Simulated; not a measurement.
**NbSb2: pressure against volume**

NbSb2, C2/m, a = 10.228 Å, b = 3.615 Å, c = 8.311 Å, β = 120.0°. The structure is a COD entry; whether it is the stable form wasn't checked. The program: PBEsol, PAW, 420 eV, Γ-centred 10×10×6 mesh on 6 atoms, Gaussian smearing 0.10 eV; no spin polarisation. Shape and atoms are relaxed at each volume; pressure is positive in compression.

| V (Å³/atom) | P (GPa) |
| --- | --- |
| 20.838 | ? |
| 21.503 | 3.48 |
| 22.168 | 0.00 |
| 22.833 | -2.95 |
| 23.498 | -5.43 |

**Question.** Take V0 = 22.168 Å³/atom, fit the third-order Birch–Murnaghan form to the other rows, and predict the missing pressure.

**Answer.** With the Eulerian strain f = ½[(V0/V)^(2/3) − 1] and y = P/[3f(1 + 2f)^(5/2)], the form is the line y = B0 + 1.5 B0 (B0′ − 4) f. Rows (f, y): 0.01026, 107.5; -0.00976, 105.8; -0.01905, 104.7. Means f = -0.006183, y = 106.00; Σ(Δf)² = 0.0004487, ΣΔfΔy = 0.04211; the slope is their ratio. y = 106.6 + 93.84 f GPa, so B0 = 106.6 GPa and B0′ = 4 + 2 × (93.84)/(3 × 106.6) = 4.59. At V = 20.838, f = 0.02106, y = 108.58 and P = 7.61 GPa. The run gave 7.59 GPa, so the fit is 0.02 GPa too high, a small miss on the scale of the series. The form still works here, 33 % of the fitted range beyond its end.

Wall time of the runs with 6 atoms in the input, where recorded: PBEsol fixed-volume relaxation (7 runs), 63 s to 2.7 min each; PBEsol cell relaxation, 2 min. They ran on 2 threads of Arm Neoverse V2 or Intel Xeon 6975P-C (Granite Rapids). This isn't a like-for-like benchmark. The hosts were shared, and the program was a development build.
